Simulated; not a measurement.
## Relaxation of HCl

All numbers below come from an electronic-structure code, DFT PBEsol, scalar-relativistic, plane waves, PAW. Run with 420 eV cutoff, 6×6×4 k-mesh, Gaussian smearing of 0.02 eV, no spin polarisation.

What was changed: biaxial strain in the a-b plane, c and atoms relaxed: -2.0 %.

Command:

```bash
dft run input.yaml --threads 1 --pin off --max-ram 1331MiB --backend cpu --events-out ev --progress --plain --runs-dir out
```

Input:

```yaml
crystal:
  lattice:
    - [3.8502389381, 0.0, 0.0]
    - [0.0, 3.8624104421, 0.0]
    - [0.0, 0.0, 5.3193879387]
  atoms:
    - { symbol: H, position: [0.0, 0.0, 0.7115359889] }
    - { symbol: H, position: [0.5, 0.5, 0.2115359889] }
    - { symbol: Cl, position: [0.0, 0.0, 0.9564640111] }
    - { symbol: Cl, position: [0.5, 0.5, 0.4564640111] }
basis:
  ecutwfc: 420
kpoints:
  mp_grid: { grid: [6, 6, 4] }
hamiltonian:
  xc: pbesol
scf:
  occupations: { method: gaussian, width: 0.02 }
output:
  forces: true
  stress: true
  eigenvalues: true
relax:
  adjacent_minimum: "off"
  f_tol: 0.008
  max_steps: 40
  cell: { stress_tol: 0.015, fix: [a, b, gamma] }
```

F is the free energy. Steps run on the plane waves of an earlier cell, but the last one, and at times one on the way, on a freshly chosen basis, so a repeated geometry can differ a little in energy. The held parts of the cell keep their stress, so P needn't end at zero.

Steps:

```
step F − F(1) (eV) largest force component (eV/Å) V (Å³/atom) P (GPa)
   1         0.0000                           0.081       19.776    -0.06
   2        -0.0002                           0.037       19.777     0.02
   3        -0.0002                           0.000       19.779     0.09
   4        -0.0002                           0.000       19.779     0.09
```

Relaxed structure:

```xyz
4
Lattice="3.8502 0.0000 0.0000 0.0000 3.8624 0.0000 0.0000 0.0000 5.3200" Properties=species:S:1:pos:R:3 pbc="T T T"
H     0.0000    0.0000    3.7869
H     1.9251    1.9312    1.1269
Cl    0.0000    0.0000    5.0868
Cl    1.9251    1.9312    2.4268
```

It takes space group Imm2 (No. 44, orthorhombic). The conventional cell has a = 3.850 Å, b = 3.862 Å, c = 5.320 Å, α = 90.00°, β = 90.00°, γ = 90.00°. H (site symmetry mm2) has 1 Cl at 1.30 Å as nearest neighbours. Cl (site symmetry mm2) is surrounded by 1 H at 1.30 Å.

The run converged. The run took roughly 21 core-seconds.